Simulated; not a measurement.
## Two structures of Sc$_{2}$Al under several functionals

Plane-wave DFT with scalar-relativistic PAW potentials (420 eV, r2SCAN 500 eV). Each structure was relaxed within its symmetry at each level.
A. I4/mmm, 3 atoms in the computed cell, a = 3.169 Å, c = 12.729 Å; sites (symmetry × multiplicity) Sc 4mm × 4, Al 4/mmm × 2
B. P6_3/mmc, 6 atoms in the computed cell, a = 4.899 Å, c = 6.160 Å; sites (symmetry × multiplicity) Sc -3m. × 2 + -6m2 × 2, Al -6m2 × 2
(cells at PBE)

Task: Does the choice of functional change which is lower?

Result:
| level | E(B) − E(A) (meV/atom) | V(A) (Å³/atom) | V(B) (Å³/atom) |
| --- | --- | --- | --- |
| PBE | -43 | 21.31 | 21.34 |
| r2SCAN | -59 | 21.25 | 21.26 |

No: at every level B is lower; the difference varies by 16 meV/atom between levels.

Cost: 4 timed runs behind this (inputs of 3 to 6 atoms) needed 40 s to 21 min of wall time each, on one thread of various Arm Neoverse and Intel Xeon processors. The hosts were shared with other jobs. The program was a development build.
